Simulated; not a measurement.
Wanted: the native input for a run.

- Task: band structure
- Functional: r2SCAN
- Potentials or basis: all-electron LAPW, scalar-relativistic
- Cutoff: 117 eV (chosen from the basis error)
- Basis error allowed: 0.001 eV/atom
- k mesh: 9 × 9 × 9
- Occupations: fermi-dirac, width 0.05 eV
- Spin: no spin polarisation

The system is LiBe.

```
Be Li
1.0
     2.81115    0.00000    0.00000
     0.00000    2.81115    0.00000
     0.00000    0.00000    2.81115
Be Li
1 1
Cartesian
  1.4056 1.4056 1.4056
  0.0000 0.0000 0.0000
```

The cell comes from a database or a generator and needn't be the stable form of this composition.

The input as run:

input.yaml

```yaml
crystal:
  lattice:
    - [2.811153, 0.0, 0.0]
    - [0.0, 2.811153, 0.0]
    - [0.0, 0.0, 2.811153]
  atoms:
    - { symbol: Be, position: [0.5, 0.5, 0.5] }
    - { symbol: Li, position: [0.0, 0.0, 0.0] }
kpoints:
  mp_grid: { grid: [9, 9, 9] }
  band_path:
    path:
      - [0.0, 0.0, 0.0]
      - [0.0, 0.5, 0.0]
      - [0.5, 0.5, 0.0]
      - [0.0, 0.0, 0.0]
      - [0.5, 0.5, 0.5]
      - [0.0, 0.5, 0.0]
    npoints: 10
scf:
  occupations: { method: fermi_dirac, width: 0.05 }
hamiltonian:
  xc: r2scan
  pseudopotentials: { kind: all_electron, lapw: { basis_error: 0.001 } }
output:
  forces: true
  stress: true
  eigenvalues: true
```

Potentials or basis: all-electron LAPW, scalar-relativistic.

Command:

```sh
$ dft run input.yaml --threads 1 --pin off --max-ram 3072MiB --backend cpu --events-out ev --progress --plain --runs-dir out
```

Results of the run:

The pressure is 0.9 GPa and the band gap along the path is none (metal or under the smearing width).

Wall time 2.1 s on 1 thread of Arm Neoverse V2, with other jobs on the host, peak memory 0.2 GiB.
